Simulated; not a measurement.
## How far is PAW off for FeSi2?

```yaml
crystal:
  lattice:
    - [2.70178, 0.00000, 0.00000]
    - [0.00000, 2.70178, 0.00000]
    - [0.00000, 0.00000, 5.16196]
  atoms:
    - { symbol: Fe, position: [0.00000, 0.00000, 0.00000] }
    - { symbol: Si, position: [0.50000, 0.50000, 0.27000] }
    - { symbol: Si, position: [0.50000, 0.50000, 0.73000] }
```

Atom numbers follow the list: Fe1, Si2, Si3.

The conventional cell has a = 2.702 Å, b = 2.702 Å, c = 5.162 Å, α = 90.00°, β = 90.00°, γ = 90.00°. Around Fe (atom 1) lie 8 Si at 2.36 Å and 4 Fe at 2.70 Å. Si (atom 2) is surrounded by 4 Fe at 2.36 Å and 5 Si at 2.37 to 2.70 Å.

The cell is COD entry 9016134, as deposited and not checked against the literature; nothing was relaxed. It differs from other determinations. The listed cell was then made from it by scaling, straining or moving an atom.

All numbers are computed: DFT, PBEsol, PAW with the program's default frozen-core files, scalar-relativistic; DFT, PBEsol, all-electron PAW with datasets made for the crystal, scalar-relativistic; DFT, PBEsol, all-electron LAPW, scalar-relativistic.

For PAW: a Γ-centred 14×14×7 k mesh, Fermi–Dirac smearing of 0.08 eV, cutoff 420 eV, spin-polarised from start moments Fe1 3 μB (the moments died away, and the run ended non-magnetic); the PAW files were made with PBE, and the program remakes their frozen cores for this functional. The crystal-made all-electron datasets (AE datasets) take a cutoff of 360 eV at this cell. LAPW targets a basis error of 0.5 meV/atom. The runs share mesh, smearing and spin set-up. Plane-wave (PAW) pressures include the program's estimate of the Pulay term.

Stress and pressure are positive in compression.

The change that made this cell: volume scaled by 1.02.

```json
{"quantity": "pressure (GPa)", "PAW": "-5.28", "AE datasets": "-5.27", "LAPW": "-5.27"}
{"quantity": "stress xx (GPa)", "PAW": "-4.59", "AE datasets": "-4.56", "LAPW": "-4.56"}
{"quantity": "stress zz (GPa)", "PAW": "-6.66", "AE datasets": "-6.68", "LAPW": "-6.67"}
{"quantity": "force on Si2, z (eV/Å)", "PAW": "0.157", "AE datasets": "0.158", "LAPW": "0.158"}
```

PAW's pressure differs from the LAPW value by -0.02 GPa.

Cost: 3 timed runs behind this (inputs of 3 atoms) needed 17 s to 2 min of wall time each, on one thread of Arm Neoverse V2. Launch command: `dft run input.yaml --threads 1 --pin off --max-ram 6144MiB --backend cpu --events-out ev --progress --plain --runs-dir out`. The hosts were shared, and the program was a development build.
